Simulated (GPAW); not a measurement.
Crystal: Mo.

```
Mo
1.0
    -1.58381    1.58381    1.58381
     1.58381   -1.58381    1.58381
     1.58381    1.58381   -1.58381
Mo
1
Direct
  0.00000 0.00000 0.00000
```

```yaml
Program: GPAW 26.7.0
Task: relaxation of cell and atoms
Functional: PBEsol
Potentials_or_basis: PAW data sets generated in the run's folder for this functional
Cutoff: 600 eV
Basis: pw
k_mesh: 12 × 12 × 12
Occupations: fermi-dirac, width 0.05 eV
Spin: no spin polarisation
```

At the start: pressure -10.0 GPa; volume 15.89 Å³/atom.

**Question.** How do energy, volume and symmetry change on relaxing?

**Answer.** Over 3 steps the energy falls by 19.1 meV/atom and the volume is 15.29 Å³/atom (-3.8 %); space group Im-3m (No. 229, to 0.05 Å).

The path:
```tsv
step	energy change (eV)	largest force (eV/Å)	pressure (GPa)	volume (Å³)
1	0.0000	0.0000	-9.96	15.89
2	-0.0189	0.0000	1.08	15.23
3	-0.0191	0.0000	-0.05	15.29
```

Final structure:
```
Mo
1.0
    -1.56368    1.56368    1.56368
     1.56368   -1.56368    1.56368
     1.56368    1.56368   -1.56368
Mo
1
Direct
  0.00000 0.00000 0.00000
```

Caveat: the real-space grid changes only in steps as the cell moves.

The PBEsol cell relaxation behind this took 25 s of wall time on one thread of Arm Neoverse V2. The host was shared with other jobs, which can slow a run.
